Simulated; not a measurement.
# Relaxation of YCuO2, part 2 of 2

Wanted: the geometry at rest of YCuO2 (a crystal from a database, its volume scaled a little), relaxing cell and atoms, and its electronic structure there.

DFT, r2SCAN, with U = 3.55 eV and J = 0.99 eV on Cu d, collinear spin, plane waves, PAW. Relaxing cell and atoms. The steps go on from the part before.

## 3. The output, continued

A COD entry behind a cell of this session may itself be a prediction, so a difference from it is no test against experiment.

The log, continued:

```text
SCF iter   3: F=-23265.849153 eV  HF=-23265.850008 eV  |F-HF|=8.55e-4  |Δ(HF+E_count)|=   6.20e-4  Δρ=3.57e-4 (↑3.57e-4 ↓3.57e-4)  dr2=1.11e-3  dr2_τ=4.68e-6  dr2_m=0.00e0  M=0.000 μB ∫|m|=0.000 μB  β_m=0.43  ethr=2.74e-6  ⟨swp⟩=2.1  Hψ=5262  notcnv=0
SCF iter   4: F=-23265.849661 eV  HF=-23265.849716 eV  |F-HF|=5.48e-5  |Δ(HF+E_count)|=   2.92e-4  Δρ=1.37e-4 (↑1.37e-4 ↓1.37e-4)  dr2=1.16e-4  dr2_τ=1.63e-6  dr2_m=0.00e0  M=0.000 μB ∫|m|=0.000 μB  β_m=0.63  ethr=1.32e-6  ⟨swp⟩=2.0  Hψ=5752  notcnv=0
SCF iter   5: F=-23265.849759 eV  HF=-23265.849786 eV  |F-HF|=2.71e-5  |Δ(HF+E_count)|=   6.97e-5  Δρ=9.12e-5 (↑9.12e-5 ↓9.12e-5)  dr2=4.38e-5  dr2_τ=3.84e-7  dr2_m=0.00e0  M=0.000 μB ∫|m|=0.000 μB  β_m=0.79  ethr=1.38e-7  ⟨swp⟩=2.0  Hψ=5311  notcnv=0
SCF iter   6: F=-23265.849764 eV  HF=-23265.849781 eV  |F-HF|=1.69e-5  |Δ(HF+E_count)|=   4.31e-6  Δρ=7.11e-5 (↑7.11e-5 ↓7.11e-5)  dr2=1.70e-5  dr2_τ=2.12e-7  dr2_m=0.00e0  M=0.000 μB ∫|m|=0.000 μB  β_m=0.74  ethr=5.22e-8  ⟨swp⟩=2.0  Hψ=5215  notcnv=0
SCF iter   7: F=-23265.849778 eV  HF=-23265.849778 eV  |F-HF|=9.51e-9  |Δ(HF+E_count)|=   3.48e-6  Δρ=7.68e-6 (↑7.68e-6 ↓7.68e-6)  dr2=2.99e-7  dr2_τ=1.72e-9  dr2_m=0.00e0  M=0.000 μB ∫|m|=0.000 μB  ethr=9.52e-10  ⟨swp⟩=7.5  Hψ=24349  notcnv=0
SCF 4 converged in 7 iterations: F = -23265.849778 eV  dr2 = 2.99e-7
relax step   4: F+E_penalty+E_count = -23265.84977786 eV  Δ(F+E_penalty+E_count) = -1.489e-2 eV  max|allowed force component| = 1.161e-2 eV/Å  Δτ_max = 0.0034 Å  P = -0.120 GPa  Ω = 122.915 Å³  energy of the carried Pulay correction = +2.610e-3 eV  (7 SCF iters, dr2 threshold 8.00e-7 eV, accepted)
Crystal: 8 atoms, lattice volume = 122.782 Å³
Basis set: ecut = 500 eV, 3089 PW (Γ), exchange–correlation on 108×108×360 points (64 copies of the dense FFT grid, shifted against one another)
iter 1 solved again at ethr=3.63e-8 eV; its pass at ethr=3.10e-3 eV (dr2=3.05e-5 eV) is discarded
SCF iter   1: F=-23265.849875 eV  HF=-23265.849784 eV  |F-HF|=9.05e-5  |Δ(HF+E_count)|=         —  Δρ=1.10e-4 (↑1.10e-4 ↓1.10e-4)  dr2=3.14e-5  dr2_τ=7.53e-5  dr2_m=0.00e0  M=0.000 μB ∫|m|=0.000 μB  β_m=0.30  ethr=3.63e-8  ⟨swp⟩=2.0  Hψ=13665  notcnv=0
preconditioner: auto → Resta (q_TF=auto, 2.561 Å⁻¹)  ε∞=4.7  [insulator: Δε(μ)=3.310 eV  Ē_g=13.875 eV  σ=0.014 eV  W_gap=1.00  n_scr=38 (ndim 8)  ℏωp=26.8 eV  f_vac=0.052  D(μ)=0.00/eV (n_scr^D=0)  ε∞_Penn≈4.7]
spin=Collinear: Resta preconditioning applied to the charge; magnetization (m = ρ↑ − ρ↓) channel mixes plain (no charge-response kernel on spin).
SCF iter   2: F=-23265.849896 eV  HF=-23265.849902 eV  |F-HF|=5.43e-6  |Δ(HF+E_count)|=   1.17e-4  Δρ=5.87e-5 (↑5.87e-5 ↓5.87e-5)  dr2=8.08e-6  dr2_τ=1.56e-7  dr2_m=0.00e0  M=0.000 μB ∫|m|=0.000 μB  β_m=0.29  ethr=3.63e-8  ⟨swp⟩=2.0  Hψ=6392  notcnv=0
SCF iter   3: F=-23265.849900 eV  HF=-23265.849900 eV  |F-HF|=6.50e-7  |Δ(HF+E_count)|=   1.23e-6  Δρ=3.63e-5 (↑3.63e-5 ↓3.63e-5)  dr2=3.31e-6  dr2_τ=7.20e-8  dr2_m=0.00e0  M=0.000 μB ∫|m|=0.000 μB  β_m=0.46  ethr=9.62e-9  ⟨swp⟩=2.0  Hψ=4393  notcnv=0
SCF iter   4: F=-23265.849901 eV  HF=-23265.849901 eV  |F-HF|=1.33e-7  |Δ(HF+E_count)|=   3.46e-7  Δρ=1.27e-5 (↑1.27e-5 ↓1.27e-5)  dr2=4.04e-7  dr2_τ=1.19e-8  dr2_m=0.00e0  M=0.000 μB ∫|m|=0.000 μB  β_m=0.64  ethr=3.94e-9  ⟨swp⟩=2.0  Hψ=4987  notcnv=0
SCF iter   5: F=-23265.849901 eV  HF=-23265.849901 eV  |F-HF|=8.56e-8  |Δ(HF+E_count)|=   2.43e-7  Δρ=6.96e-6 (↑6.96e-6 ↓6.96e-6)  dr2=1.78e-7  dr2_τ=4.91e-9  dr2_m=0.00e0  M=0.000 μB ∫|m|=0.000 μB  β_m=0.63  ethr=4.81e-10  ⟨swp⟩=2.0  Hψ=5330  notcnv=0
SCF iter   6: F=-23265.849901 eV  HF=-23265.849901 eV  |F-HF|=2.85e-8  |Δ(HF+E_count)|=   7.81e-9  Δρ=3.25e-6 (↑3.25e-6 ↓3.25e-6)  dr2=3.75e-8  dr2_τ=1.81e-10  dr2_m=0.00e0  M=0.000 μB ∫|m|=0.000 μB  ethr=6.31e-11  ⟨swp⟩=5.4  Hψ=19648  notcnv=0
SCF 5 converged in 6 iterations: F = -23265.849901 eV  dr2 = 3.75e-8
relax step   5: F+E_penalty+E_count = -23265.84990097 eV  Δ(F+E_penalty+E_count) = -1.231e-4 eV  max|allowed force component| = 4.925e-3 eV/Å  Δτ_max = 0.0012 Å  P = -0.003 GPa  Ω = 122.782 Å³  energy of the carried Pulay correction = +2.686e-3 eV  (6 SCF iters, dr2 threshold 5.30e-8 eV, accepted)
Initial wavefunctions: pseudopotential atomic-orbital guess (no wavefunctions were taken with the density)
iter 1 solved again at ethr=5.70e-8 eV; its pass at ethr=3.10e-3 eV (dr2=4.79e-5 eV) is discarded
SCF iter   1: F=-23265.847119 eV  HF=-23265.847115 eV  |F-HF|=4.08e-6  |Δ(HF+E_count)|=         —  Δρ=5.70e-5 (↑5.70e-5 ↓5.70e-5)  dr2=1.88e-6  dr2_τ=2.33e-6  dr2_m=0.00e0  M=0.000 μB ∫|m|=0.000 μB  β_m=0.30  ethr=5.70e-8  ⟨swp⟩=3.7  Hψ=23399  notcnv=0
spin=Collinear: Resta preconditioning applied to the charge; magnetization (m = ρ↑ − ρ↓) channel mixes plain (no charge-response kernel on spin).
SCF iter   2: F=-23265.847120 eV  HF=-23265.847119 eV  |F-HF|=1.59e-6  |Δ(HF+E_count)|=   3.52e-6  Δρ=4.60e-5 (↑4.60e-5 ↓4.60e-5)  dr2=2.25e-6  dr2_τ=2.68e-7  dr2_m=0.00e0  M=0.000 μB ∫|m|=0.000 μB  β_m=0.58  ethr=2.24e-9  ⟨swp⟩=2.6  Hψ=5860  notcnv=0
SCF iter   3: F=-23265.847120 eV  HF=-23265.847121 eV  |F-HF|=5.08e-7  |Δ(HF+E_count)|=   1.84e-6  Δρ=1.68e-5 (↑1.68e-5 ↓1.68e-5)  dr2=2.67e-7  dr2_τ=4.27e-8  dr2_m=0.00e0  M=0.000 μB ∫|m|=0.000 μB  β_m=0.59  ethr=2.24e-9  ⟨swp⟩=2.2  Hψ=5614  notcnv=0
SCF iter   4: F=-23265.847121 eV  HF=-23265.847121 eV  |F-HF|=8.92e-9  |Δ(HF+E_count)|=   3.92e-8  Δρ=2.10e-6 (↑2.10e-6 ↓2.10e-6)  dr2=1.04e-8  dr2_τ=9.24e-10  dr2_m=0.00e0  M=0.000 μB ∫|m|=0.000 μB  β_m=0.57  ethr=3.18e-10  ⟨swp⟩=2.0  Hψ=6392  notcnv=0
SCF iter   5: F=-23265.847121 eV  HF=-23265.847121 eV  |F-HF|=4.79e-9  |Δ(HF+E_count)|=   1.05e-8  Δρ=1.64e-6 (↑1.64e-6 ↓1.64e-6)  dr2=4.86e-9  dr2_τ=1.72e-10  dr2_m=0.00e0  M=0.000 μB ∫|m|=0.000 μB  β_m=0.78  ethr=1.24e-11  ⟨swp⟩=2.0  Hψ=5293  notcnv=0
SCF iter   6: F=-23265.847121 eV  HF=-23265.847121 eV  |F-HF|=7.02e-10  |Δ(HF+E_count)|=   7.29e-9  Δρ=6.81e-7 (↑6.81e-7 ↓6.81e-7)  dr2=1.09e-9  dr2_τ=4.36e-11  dr2_m=0.00e0  M=0.000 μB ∫|m|=0.000 μB  β_m=0.84  ethr=5.78e-12  ⟨swp⟩=2.0  Hψ=6392  notcnv=0
SCF iter   7: F=-23265.847121 eV  HF=-23265.847121 eV  |F-HF|=3.57e-10  |Δ(HF+E_count)|=  1.86e-10  Δρ=3.16e-7 (↑3.16e-7 ↓3.16e-7)  dr2=2.79e-10  dr2_τ=1.47e-12  dr2_m=0.00e0  M=0.000 μB ∫|m|=0.000 μB  β_m=0.62  ethr=1.29e-12  ⟨swp⟩=2.0  Hψ=6186  notcnv=0
SCF iter   8: F=-23265.847121 eV  HF=-23265.847121 eV  |F-HF|=1.09e-11  |Δ(HF+E_count)|=  6.55e-11  Δρ=8.51e-8 (↑8.51e-8 ↓8.51e-8)  dr2=1.90e-11  dr2_τ=5.48e-13  dr2_m=0.00e0  M=0.000 μB ∫|m|=0.000 μB  ethr=1.00e-12  ⟨swp⟩=5.1  Hψ=13945  notcnv=0
SCF 6 converged in 8 iterations: F = -23265.847121 eV  dr2 = 1.90e-11
relax step   6: F+E_penalty+E_count = -23265.84712072 eV  Δ(F+E_penalty+E_count) = +2.780e-3 eV  max|allowed force component| = 4.770e-3 eV/Å  Δτ_max = 0.0000 Å  P = +0.003 GPa  Ω = 122.782 Å³  stress off target by 3.01e-2 GPa  SCF on the basis re-selected at this cell (its energy is not comparable with the rows above)  (8 SCF iters)
basis re-selected at this cell: Δ(F+E_penalty+E_count) = +2.780e-3 eV, ΔP = +0.006 GPa vs the last step (what re-selecting the basis moved, of the pressure what is left beyond the Pulay correction that the steps carried, after the strain that the cell walked since its last selection, with what the two solves' SCF thresholds leave and, on support functions, any second-order correction that the steps lacked; it is no measure of the basis error at this ecutwfc). This SCF's stress stands 3.01e-2 GPa from its target on what of the cell is left free (relax.cell.stress_tol is 5.00e-2 GPa) and its largest allowed force component is 4.77e-3 eV/Å (relax.f_tol is 1.00e-2 eV/Å): within both
SCF converged after 8 iterations
Magnetization: 0.0000 μB (42.0000 up, 42.0000 down)
Absolute magnetization: 0.0000 μB (∫|ρ↑−ρ↓|)
Spin contamination: 0.0000 ħ² per cell (⟨S²⟩ above its minimum at these occupations)
Per-site moments (μB) at R_I (Å): [(0.0, 0.9406866770329178), (0.0, 0.9406877915814168), (0.0, 0.752422317019652), (0.0, 0.7524216602512117), (0.0, 0.7524223013946895), (0.0, 0.752421672612744), (0.0, 0.7524223013946895), (0.0, 0.7524216602512117)]
Free energy (F): -23265.847121 eV
Harris-Foulkes:  -23265.847121 eV  (|F-HF|=1.09e-11)
Internal energy: -23265.847121 eV  (E = F + TS)
E sigma→0 (E₀):  -23265.847121 eV
Fermi energy:    9.527234 eV
--- Per-component energies (eV) ---
  E_band       = -1304.973512
  E_kinetic    = 1918.224638
  E_local      = -13661.902126  (includes V_loc(G=0)·N_el)
  E_nonlocal   = 1095.403928
  E_hartree    = 5833.405702
  E_xc         = -797.954274
  E_vxc        = -1116.887390  (∫ρ·V_xc dr)
  E_hubbard    = 0.720570  (on-site DFT+U / exact-exchange correction)
  E_vhub       = -23.382267  (the Hubbard potential's part of the band-sum identity)
  E_paw        = -9692.367172  (= ΣΔE_a)
  E_vpaw       = -1252.519328  (= ΣTr[D̂ρ^β])
  E_aug_tail   = 0.004276  (compensation charges beyond the density's cutoff)
  E_vtau       = 69.273421  (kinetic-family band-sum trace: ∫τ·v_τ [+ j·A + Jᵃ·Aᵃ] dr)
  E_ewald      = -7960.344776
  E_core_change = -1.037887  (= ΣΔE_core)
  E_smearing   = -0.000000  (= −TS)
  E_closure    = 0.000000  (closes the sum)
  Σ components = -23265.847121   (vs F -23265.847121, Δ=0.00e0)
--- DFT+U+J on-site energies (Liechtenstein; fll double counting; per corrected site; eV) ---
  site 6 (l=d): U=3.5500  J=0.9900  Tr N=9.6966  E_int=131.571605  E_dc=131.211320  E_U=0.360285
  site 7 (l=d): U=3.5500  J=0.9900  Tr N=9.6966  E_int=131.571595  E_dc=131.211310  E_U=0.360285
--- Forces (eV/Å), atoms counted from 1 ---
  atom   1  Y     -0.00015369     0.00027589     0.00001631
  atom   2  Y     -0.00031060     0.00000410    -0.00001634
  atom   3  O      0.00010205    -0.00010890    -0.00476012
  atom   4  O      0.00015253    -0.00000486    -0.00477047
  atom   5  O      0.00015396    -0.00001959     0.00476057
  atom   6  O      0.00003690    -0.00020575     0.00477015
  atom   7  Cu    -0.00001321     0.00000840    -0.00000057
  atom   8  Cu     0.00003285     0.00005042     0.00000046
  max |Σ_I F_I| component: 8.03e-7 eV/Å
--- Stress (GPa, compression-positive) ---
        0.020240      -0.000236       0.000014
       -0.000236       0.019989       0.000024
        0.000014       0.000024      -0.030100
  P = ⅓ Tr σ = 0.0034 GPa (0.034 kbar)
--- Band table (eV; the first three rows and the last of 136) ---
  k-point 0 ↑: bands = ["-106.0392", "-106.0392", "-62.0027", "-62.0026", "-61.8411", "-61.8411", "-61.8410", "-61.8410", "-34.1235", "-34.1229", "-14.1442", "-14.1156", "-13.2122", "-13.2122", "-13.2121", "-13.2121", "-10.7766", "-10.5699", "-9.5096", "-9.2925", "2.2397", "3.5245", "3.6086", "3.7158", "3.7158", "4.1475", "4.1475", "4.9159", "4.9159", "5.2761", "5.6786", "5.7843", "6.1216", "6.1216", "6.4012", "6.4012", "6.4057", "6.4058", "6.7706", "6.7706", "7.6747", "7.6747", "11.1820", "12.5606", "12.9656", "13.5831", "13.5832", "13.6299", "13.6299", "14.5640", "15.3731", "15.6137"]
  k-point 1 ↑: bands = ["-106.0392", "-106.0392", "-62.0027", "-62.0026", "-61.8411", "-61.8411", "-61.8410", "-61.8410", "-34.1232", "-34.1232", "-14.1300", "-14.1300", "-13.2121", "-13.2121", "-13.2121", "-13.2121", "-10.6813", "-10.6813", "-9.3931", "-9.3931", "2.6075", "2.6075", "3.8775", "3.8775", "3.8775", "3.8775", "4.7031", "4.7031", "5.4526", "5.4526", "5.4526", "5.4526", "5.7316", "5.7316", "6.4034", "6.4034", "6.4035", "6.4035", "7.3418", "7.3419", "7.3419", "7.3419", "11.7029", "11.7029", "13.6074", "13.6074", "13.6074", "13.6074", "13.8708", "13.8708", "15.5499", "15.5499"]
  k-point 2 ↑: bands = ["-106.0392", "-106.0391", "-62.0026", "-62.0026", "-61.8412", "-61.8412", "-61.8411", "-61.8411", "-34.1121", "-34.1116", "-14.0784", "-14.0521", "-13.5095", "-13.4995", "-13.2372", "-13.2371", "-10.4746", "-10.2732", "-9.6322", "-9.4182", "2.3736", "3.2495", "3.6710", "3.7476", "3.7972", "4.2593", "4.5416", "4.7244", "4.8691", "5.3558", "5.4387", "6.0073", "6.0157", "6.1602", "6.3940", "6.4133", "6.4459", "6.4536", "6.8084", "6.8711", "7.5352", "7.6228", "11.4197", "12.2993", "13.2036", "13.4579", "13.4739", "13.8124", "13.8687", "14.4521", "15.4293", "15.7639"]
  k-point 67 ↓: bands = ["-106.0392", "-106.0391", "-62.0026", "-62.0026", "-61.8420", "-61.8420", "-61.8413", "-61.8413", "-34.0447", "-34.0447", "-14.6588", "-14.6588", "-13.5424", "-13.5424", "-13.3792", "-13.3792", "-10.4996", "-10.4996", "-9.0431", "-9.0430", "2.9009", "2.9009", "3.7918", "3.7918", "4.2795", "4.2796", "4.5080", "4.5080", "5.2428", "5.2429", "5.3447", "5.3448", "6.1231", "6.1231", "6.6906", "6.6906", "7.2008", "7.2008", "7.2893", "7.2893", "7.8045", "7.8046", "11.6357", "11.6357", "13.0299", "13.0299", "14.2551", "14.2552", "14.8185", "14.8185", "15.2805", "15.2805"]
Occupation matrices written to <dir>
--- Relaxed structure (5 steps of the walk, 5 accepted, 1 SCFs on fresh bases) ---
  F+E_penalty+E_count = -23265.84712072 eV   max|allowed force component| = 4.770e-3 eV/Å   (the final SCF, on the basis selected at the relaxed cell)
  cell:  # Å, volume = 122.7816 Å³
    - [3.5239127655407203, 6.235528444410634e-6, 9.263073458540662e-6]
    - [-1.7619509875796366, 3.051802549595258, 9.543596365349576e-6]
    - [2.9849048131787193e-5, 5.2743928389975194e-5, 11.416984771236162]
  atoms:
    - { symbol: Y, position: [-1.941491280544974e-5, 9.831981003868465e-6, -1.3558553229563372e-7] }
    - { symbol: Y, position: [-2.1202479596364377e-5, 8.04304167451817e-6, 0.5000001357289716] }
    - { symbol: O, position: [0.3333098974825543, 0.6666833662919737, 0.09023329149122136] }
    - { symbol: O, position: [0.6666301375813486, 0.33333812115665923, 0.5902334270117042] }
    - { symbol: O, position: [0.33330458614164654, 0.6666781267510677, 0.40976670937857307] }
    - { symbol: O, position: [0.6666521850846618, 0.3333602440185195, 0.9097665717514066] }
    - { symbol: Cu, position: [0.33330849176408667, 0.6666795279678579, 0.25000000209384526] }
    - { symbol: Cu, position: [0.6666353193381042, 0.3333427387912442, 0.7499999981298104] }
--- Löwdin populations: 8 sites ---
  site symbol       q [e]    m [muB]
     0      Y      9.8416     0.0000
     1      Y      9.8416     0.0000
     2      O      6.8132     0.0000
     3      O      6.8132     0.0000
     4      O      6.8132     0.0000
     5      O      6.8132     0.0000
     6     Cu     18.3923     0.0000
     7     Cu     18.3923     0.0000
  spilling = 0.003327 (of n_electrons = 84.000000)
--- Bader charges: 8 sites ---
  site symbol  charge [e]  shift [e]    m [muB]
     0      Y      2.2342     0.0001     0.0000
     1      Y      2.2342     0.0001     0.0000
     2      O     -1.3827     0.0027     0.0000
     3      O     -1.3827     0.0027     0.0000
     4      O     -1.3828     0.0027     0.0000
     5      O     -1.3828     0.0027     0.0000
     6     Cu      0.5313     0.0055     0.0000
     7     Cu      0.5313     0.0055     0.0000
  estimated error of the sums over rays = 1.8e-4 e
```

Wall time 11 min (2 threads of Arm Neoverse N1, shared host); peak memory 1.4 GiB.

Step by step:

```
step  energy from step 1 (eV/cell)  largest force component (eV/Å)  pressure (GPa)  volume (Å³)
   1                        0.0000                          0.1539           -4.39       127.54
   2                       -0.0500                          0.3604            2.01       120.83
   3                       -0.0563                          0.1415            2.27       120.82
   4                       -0.0712                          0.0116           -0.12       122.91
   5                       -0.0713                          0.0049            0.00       122.78
   6                       -0.0685                          0.0048            0.00       122.78
```

Step 1 is the start. Step 6 repeats the geometry before on a plane-wave basis chosen anew for that cell, so the energy can jump there without any move; the table keeps such jumps.

| input's cell | before | after | change |
| --- | --- | --- | --- |
| a (Å) | 3.575 | 3.524 | -1.4 % |
| b (Å) | 3.575 | 3.524 | -1.4 % |
| c (Å) | 11.521 | 11.417 | -0.9 % |
| volume (Å³/atom) | 15.94 | 15.35 | -3.7 % |

## 4. Total and projected density of states

Counts of states in windows (eV from the Fermi level; tetrahedra), total and projected:

```
from    to  total  Cu s  Cu d   O p   Y d
-8.0  -7.0   0.08  0.01  0.01  0.05  0.01
-7.0  -6.0   4.03  0.20  0.75  2.57  0.38
-6.0  -5.0   8.93  0.05  1.80  5.82  0.96
-5.0  -4.0  10.10  0.08  1.62  7.46  0.58
-4.0  -3.0   6.17  0.23  4.87  0.93  0.09
-3.0  -2.0  12.33  0.33  8.81  2.69  0.36
-2.0  -1.0   2.33  0.30  1.41  0.54  0.05
-1.0   0.0   0.00  0.00  0.00  0.00  0.00
 0.0   1.0   0.00  0.00  0.00  0.00  0.00
 1.0   2.0   0.07  0.01  0.01  0.01  0.01
 2.0   3.0   3.87  0.64  0.35  0.51  0.89
 3.0   4.0   4.05  0.08  0.05  0.50  2.98
 4.0   5.0   5.08  0.51  0.04  0.35  3.61
```

On the mesh the valence top lies at -1.65 eV and the conduction bottom at 1.65 eV on this scale.

## 5. Atomic charges

Gathered by element (positive charge: electrons given up): Löwdin charges also hold the electrons that the projection spills.

```
element  atoms  Bader charge (e)  Bader volume (Å³)  Löwdin charge (e)
      Y      2             +2.23               12.7              +1.16
      O      4             -1.38               14.7              -0.81
     Cu      2             +0.53               19.3              +0.61
```

Löwdin charges rest on a small set of atomic orbitals that misses 0.3 % of the electrons, so they need not add up to the cell's charge and can differ from Bader's even in sign.

Occupation eigenvalues of the Hubbard shells:

```
atom  shell  spin               eigenvalues
 Cu7      d    up  0.86 1.00 1.00 1.00 1.00
 Cu7      d  down  0.86 1.00 1.00 1.00 1.00
 Cu8      d    up  0.86 1.00 1.00 1.00 1.00
 Cu8      d  down  0.86 1.00 1.00 1.00 1.00
```

## 6. Real-space fields

Maps in the plane spanned by a and b at height 1.000 along c (axes of the input's cell), one cell: a runs left to right (11 points from zero), b bottom to top (11 points), 120° apart. Inside the augmentation spheres the fields are the smooth ones.

Valence density. Ten steps from '0' (0.12 e/Å³) to '9' (3.71 e/Å³), finer at the low end (step k begins (100^(k/10) - 1)/99 of the way up):
```
99731113799
87422224799
53233323577
11233211343
01232101221
01221012321
13431123321
57753233323
99874222247
99973111379
99851001599
```

ELF. Values, 11 rows by 11 columns:
```
0.69 0.86 0.75 0.11 0.07 0.13 0.07 0.11 0.74 0.86 0.69
0.86 0.75 0.16 0.10 0.33 0.33 0.10 0.16 0.74 0.86 0.86
0.52 0.11 0.10 0.42 0.55 0.42 0.10 0.11 0.53 0.74 0.74
0.05 0.07 0.33 0.55 0.55 0.33 0.07 0.05 0.11 0.16 0.11
0.05 0.13 0.33 0.42 0.33 0.13 0.05 0.07 0.10 0.10 0.07
0.05 0.07 0.10 0.10 0.07 0.05 0.13 0.33 0.42 0.33 0.13
0.05 0.11 0.16 0.11 0.05 0.07 0.33 0.55 0.55 0.33 0.07
0.53 0.74 0.74 0.53 0.11 0.10 0.42 0.55 0.42 0.10 0.11
0.86 0.86 0.86 0.74 0.16 0.10 0.33 0.33 0.10 0.16 0.75
0.69 0.69 0.86 0.74 0.11 0.07 0.13 0.07 0.11 0.75 0.86
0.30 0.69 0.86 0.52 0.05 0.05 0.05 0.05 0.53 0.86 0.69
```

Atoms within 0.2 Å of the plane, in fractions of a and b: Y at (1.00, 0.00).

At the density minimum on some short contacts:

```
contact  length (Å)  minimum at (fraction)  density (e/Å³)   ELF
 O4–Cu8       1.824   deep in a PAW sphere               –     –
  Y1–O6       2.280                   0.53           0.418  0.15
```

## 7. Summary of results

This closing draws on all 2 parts.

| quantity | value |
| --- | --- |
| moves | 4 |
| energy gained | 8.9 meV/atom |
| largest move | 0.00 Å |
| space group (0.01 Å), before / after | P6_3/mmc / P6_3/mmc |
| cell | a = 3.524 Å, b = 3.524 Å, c = 11.417 Å, α = 90.00°, β = 90.00°, γ = 120.00° |
| volume | 15.35 Å³/atom (-3.7 %) |
| pressure at the end | 0.00 GPa |
| gap (mesh) | 3.31 eV, indirect |
| least direct gap | 3.51 eV |
| Bader charges | Y +2.23, O -1.38, Cu +0.53 e |
| moments | none |

The volume shrank by 3.7 %, and the atoms end where they began within the cell; the energy fell by 8.9 meV per atom. The levels show a gap of 3.31 eV, with the least direct gap at 3.51 eV. By Bader's partition Y gives up most (+2.23 e) and O takes most (-1.38 e). The spin density vanishes in this state.

Caveats: an input typed no starting moments.
